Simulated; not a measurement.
The system is BeSe.

```xyz
2
Lattice="0.0000 2.5350 2.5350 2.5350 0.0000 2.5350 2.5350 2.5350 0.0000" Properties=species:S:1:pos:R:3 pbc="T T T"
Se    3.8025    3.8025    3.8025
Be    0.0000    0.0000    0.0000
```

| Quantity | Value |
| --- | --- |
| Program | unnamed code |
| Task | relaxation of cell and atoms |
| Functional | BLYP |
| Potentials or basis | all-electron LAPW, scalar-relativistic |
| Basis error allowed | 0.001 eV/atom |
| k mesh | 9 × 9 × 9 |
| Occupations | fermi-dirac, width 0.05 eV |
| Spin | no spin polarisation |

At the start: volume 16.29 Å³/atom.

**Question.** Where does the relaxation end?

**Answer.** Over 5 steps the energy falls by 41.9 meV/atom and the volume is 18.01 Å³/atom (+10.5 %); space group F-43m (No. 216, to 0.05 Å).

The path:
| step | energy change (eV) | largest force (eV/Å) | volume (Å³) |
| --- | --- | --- | --- |
| 1 | 0.0000 | 0.0000 | 32.58 |
| 2 | -0.0787 | 0.0000 | 35.12 |
| 3 | -0.0836 | 0.0000 | 35.90 |
| 4 | -0.0837 | 0.0000 | 36.02 |
| 5 | -0.0837 | 0.0000 | 36.02 |

Final structure:
```
Se Be
1.0
     0.00000    2.62115    2.62115
     2.62115    0.00000    2.62115
     2.62115    2.62115    0.00000
Se Be
1 1
Direct
  0.75000 0.75000 0.75000
  0.00000 0.00000 0.00000
```

Run time: the BLYP cell relaxation behind this (2 atoms in its input) needed 62 s (wall time) on one thread of AMD EPYC (Zen 3), with a peak memory of 0.29 GiB. Command: `dft run input.yaml --threads 1 --pin off --max-ram 3072MiB --backend cpu --events-out ev --progress --plain --runs-dir out`. The host was shared, so the time is rough. The program was a development build.
